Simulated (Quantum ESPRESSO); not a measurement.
# GaN in Quantum ESPRESSO: the effect of exact exchange

The system is GaN.

```
CELL_PARAMETERS angstrom
0.00000 2.25350 2.25350
2.25350 0.00000 2.25350
2.25350 2.25350 0.00000
ATOMIC_POSITIONS crystal
Ga 0.00000 0.00000 0.00000
N 0.25000 0.25000 0.25000
```

The cell is a database's computed one.

Alike in all runs:

```yaml
Program: Quantum ESPRESSO 7.5
Task: single point
Functional: PBE0
Potentials_or_basis: SG15 PBE 1.2
Cutoff: 1197 eV
Density_cutoff: 4789 eV
k_mesh: 4 × 4 × 4
Occupations: fixed
Spin: no spin polarisation
```

```tsv
exact exchange	gap on the mesh (eV)
0.05	2.11
0.1	2.46
0.15	2.82
0.25	3.55
0.35	4.30
0.5	?
```

Q: What does the run with exact exchange 0.5 give?

A: gap on the mesh 5.44 eV.

Worked out: A straight line through the other rows of the gap on the mesh, of slope 7.31 eV per unit of exact exchange, extrapolates to 5.39 eV, against the run's 5.44.

Caveats: all runs use coarse meshes.

Runs at the PBE level aren't shown here.

Run times: 5 timed runs behind this (PBE0 single point; inputs of 2 atoms) needed 53 s to 1.7 min of wall time each (median 66 s), on 2 MPI ranks of Arm Neoverse V2. Launch command of the longest: `OMP_NUM_THREADS=1 mpirun -n 2 pw.x -nk 2 -in pw.in > pw.out`. The hosts were shared, so the times are rough.
